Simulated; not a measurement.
Set up this calculation, as the native input.

| Item | Value |
| --- | --- |
| Task | relaxation of cell and atoms |
| Functional | PBEsol |
| Potentials or basis | all-electron LAPW, scalar-relativistic |
| Basis error allowed | 0.002 eV/atom |
| k mesh | 7 × 7 × 6 |
| Occupations | fermi-dirac, width 0.05 eV |
| Spin | no spin polarisation |
| Target pressure | 20 GPa |

Crystal: PbS.

```xyz
4
Lattice="2.0800 -5.9913 0.0000 2.0800 5.9913 0.0000 0.0000 0.0000 4.2793" Properties=species:S:1:pos:R:3 pbc="T T T"
Pb    2.0800    4.4268    1.0698
Pb    2.0800   -4.4268    3.2095
S     2.0800    1.7399    1.0698
S     2.0800   -1.7399    3.2095
```

Measurements of this composition are mostly on another form, of space group No. 225.

The input as run:

input.yaml

```yaml
crystal:
  lattice:
    - [2.079952695, -5.991296865, 0.0]
    - [2.079952695, 5.991296865, 0.0]
    - [0.0, 0.0, 4.27932094]
  atoms:
    - { symbol: Pb, position: [0.13056335, 0.86943665, 0.25] }
    - { symbol: Pb, position: [0.86943665, 0.13056335, 0.75] }
    - { symbol: S, position: [0.35479709, 0.64520291, 0.25] }
    - { symbol: S, position: [0.64520291, 0.35479709, 0.75] }
kpoints:
  mp_grid: { grid: [7, 7, 6] }
scf:
  occupations: { method: fermi_dirac, width: 0.05 }
hamiltonian:
  xc: pbesol
  pseudopotentials: { kind: all_electron, lapw: { basis_error: 0.002 } }
output:
  forces: true
  stress: true
relax:
  f_tol: 0.005
  max_steps: 60
  cell: { p_target: 20 }
```

Potentials or basis: all-electron LAPW, scalar-relativistic.

Launch:

```sh
$ dft run input.yaml --threads 2 --pin off --max-ram 8192MiB --backend cpu --events-out ev --progress --plain --runs-dir out
```

It gave:

```json
{
  "Relaxed volume": "19.81 Å³/atom",
  "Relaxed cell": "a = 5.520 Å, b = 5.520 Å, c = 4.050 Å, α = 90.00°, β = 90.00°, γ = 140.03°",
  "Space group after relaxing (to 0.05 Å)": "Cmcm (No. 63)",
  "Energy change on relaxing (the enthalpy is what falls)": "+246.1 meV/atom",
  "Ionic steps": "9",
  "Pressure after relaxing": "20.0 GPa"
}
```

Caveat: the volume moved by over 15 %.

Wall time 3 min on 2 threads of Arm Neoverse V2, with other jobs on the host, peak memory 0.64 GiB.
